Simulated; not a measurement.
Wanted: the native input for a run.

```yaml
Task: projected density of states
Functional: r2SCAN
Potentials_or_basis: built-in PAW
Cutoff: "500 eV (not typed: the program's choice for these potentials)"
k_mesh: 5 × 5 × 4
Occupations: fermi-dirac, width 0.05 eV
Spin: no spin polarisation
```

NbRh:

```
CELL_PARAMETERS angstrom
2.84200 0.00000 0.00000
0.00000 2.84200 0.00000
0.00000 0.00000 3.80900
ATOMIC_POSITIONS crystal
Rh 0.50000 0.50000 0.50000
Nb 0.00000 0.00000 0.00000
```

These files were run (other wordings do the same):

input.yaml

```yaml
crystal:
  lattice:
    - [2.842, 0.0, 0.0]
    - [0.0, 2.842, 0.0]
    - [0.0, 0.0, 3.809]
  atoms:
    - { symbol: Rh, position: [0.5, 0.5, 0.5] }
    - { symbol: Nb, position: [0.0, 0.0, 0.0] }
hamiltonian:
  xc: r2scan
  pseudopotentials: { kind: paw }
kpoints:
  mp_grid: { grid: [5, 5, 4] }
scf:
  occupations: { method: fermi_dirac, width: 0.05 }
  n_extra_bands: 6
output:
  forces: true
  stress: true
  eigenvalues: true
  dos: { projected: true, de: 0.05, nscf_kmesh: { grid: [8, 8, 6] } }
```

Potentials or basis: built-in PAW.

Command:

```sh
$ dft run input.yaml --threads 2 --pin off --max-ram 5632MiB --backend cpu --events-out ev --progress --plain --runs-dir out
```

It gave:

* Pressure: 4.9 GPa
* Band gap on the k mesh: none (metal or under the smearing width)
* Density of states at the Fermi level: 1.67 states/eV per cell

Caveat: the k mesh is coarse (spacing up to 0.44 Å⁻¹), so the values aren't converged; the PAW data sets come from PBE, with cores solved anew for the run's functional, which leaves a small shift of forces and pressure; the density of states is complete only up to the lowest level of the last band computed.

It took 2.7 s on 2 threads of Arm Neoverse V1, with other jobs on the host, peak memory 0.36 GiB.
